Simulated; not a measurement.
Ti2O under changes of volume

One of the cells (11.596 Å³/atom); the others are scaled copies at fixed shape and fractional positions:

```
Ti O
1.0
     2.91940    0.00000    0.00000
    -1.45970    2.52827    0.00000
     0.00000    0.00000    4.71300
Ti O
2 1
Direct
  0.33333 0.66667 0.72126
  0.66667 0.33333 0.27874
  0.00000 0.00000 0.00000
```

```yaml
Program: an electronic-structure code
Functional: LDA
Potentials_or_basis: all-electron LAPW, scalar-relativistic
Cutoff: 318 eV (chosen from the basis error)
Basis_error_allowed: 0.002 eV/atom
k_mesh: 10 × 10 × 6
Occupations: fermi-dirac, width 0.05 eV
Spin: no spin polarisation
```

| volume (Å³/atom) | energy over the lowest point (meV/atom) | pressure (GPa) | largest force (eV/Å) |
| --- | --- | --- | --- |
| 10.900 | 22.64 | 12.9 | 1.485 |
| 11.132 | 7.92 | 7.5 | 1.477 |
| 11.364 | 0.61 | 2.7 | 1.464 |
| 11.596 | 0.00 | -1.7 | 1.449 |
| 11.828 | 5.38 | -5.6 | 1.430 |
| 12.059 | 16.17 | -9.2 | 1.409 |
| 12.291 | ? | ? | ? |

Task: What does the run at 12.291 Å³/atom give?

Result: Energy over the lowest point 31.83 meV/atom; pressure -12.4 GPa; largest force 1.386 eV/Å.

Worked out: A Birch-Murnaghan fit of order 3 (a polynomial in V^(-2/3)) to the other rows has its minimum at 11.50 Å³/atom with B0 = V·E''(V) = 215 GPa and B' = 4.1 at fixed shape and positions, which overstates the stiffness. It gives 31.89 meV/atom at 12.291 Å³/atom, against the run's 31.83, and -dE/dV = -12.4 GPa, against -12.4.

Energies are extrapolated to zero smearing.

Caveats: forces of over 1 eV/Å show positions far from the minimum, so gaps and moduli don't describe the material at rest.

Time and hardware: 7 timed runs behind this (LDA single point; inputs of 3 atoms) took 12 to 13 s of wall time each (median 13 s), on 2 threads of Arm Neoverse V1. Launch command: `dft run input.yaml --threads 2 --pin off --max-ram 8192MiB --backend cpu --events-out ev --progress --plain --runs-dir out`. The hosts were shared, and the program was a development build.
